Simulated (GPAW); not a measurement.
Write an ASE script for GPAW 26.7.0 that does the following.

| Item | Value |
| --- | --- |
| Task | single point |
| Functional | PBE |
| Potentials or basis | GPAW PAW data sets (gpaw-data 1.2.1) |
| Cutoff | 800 eV |
| Basis | pw |
| k mesh | 7 × 7 × 7 |
| Occupations | fermi-dirac, width 0.05 eV |
| Spin | collinear spin, ferromagnetic start |
| Starting moments | [3.5, 0.0] μB |
| Maxiter | 150 |

PrTe:

```
Pr Te
1.0
     3.90757    0.00000    0.00000
     0.00000    3.90757    0.00000
     0.00000    0.00000    3.90757
Pr Te
1 1
Cartesian
  0.0000 0.0000 0.0000
  1.9538 1.9538 1.9538
```

The cell comes from a database or a generator and needn't be the stable form of this composition.

One way to write it, as run:

run.py

```python
from ase import Atoms
from ase.dft.bandgap import bandgap
from ase.io import write
from ase.units import GPa
from gpaw import GPAW, PW

atoms = Atoms(['Pr', 'Te'],
              cell=[[3.907568, 0.0, 0.0],
                    [0.0, 3.907568, 0.0],
                    [0.0, 0.0, 3.907568]],
              scaled_positions=[[0.0, 0.0, 0.0],
                                [0.5, 0.5, 0.5]],
              pbc=True)
atoms.set_initial_magnetic_moments([3.5, 0.0])

calc = GPAW(mode=PW(800),
            xc='PBE',
            kpts={'size': (7, 7, 7), 'gamma': True},
            occupations={'name': 'fermi-dirac', 'width': 0.05},
            nbands=22,
            convergence={'density': 1e-05, 'energy': 1e-05},
            maxiter=150,
            txt='gpaw.txt')
atoms.calc = calc
energy = atoms.get_potential_energy()
forces = atoms.get_forces()
stress = atoms.get_stress()
calc.write('gs.gpw')
write('result.traj', atoms)
print(f'Energy: {energy:.6f} eV')
print('Forces (eV/A):')
print(forces.round(4))
print('Stress (GPa):', (stress / GPa).round(3))
print('Moments:', calc.get_magnetic_moments().round(3))
print('Fermi level:', round(calc.get_fermi_level(), 4), 'eV')
print(f'Gap: {bandgap(calc)[0]:.4f} eV, direct: {bandgap(calc, direct=True)[0]:.4f} eV')
```

Potentials or basis: GPAW PAW data sets (gpaw-data 1.2.1), pw.

Run with:

```sh
$ OMP_NUM_THREADS=1 python run.py
```

Results of the run:

* Pressure: -0.8 GPa
* Band gap on the k mesh: none (metal or under the smearing width)
* Net moment: 2.96 μB per cell
* Site moments: Pr +2.30; Te -0.06 μB

Caveat: one-centre terms of the f shell are cut off; the magnetic or orbital state may not be the lowest; spin-orbit coupling is left out, which moves the levels of the heavy elements; without U or exact exchange the f levels are misplaced, which can close gaps and shift moments and volumes.

It took 82 s on 1 thread of Arm Neoverse V2, with other jobs on the host, peak memory 0.24 GiB.
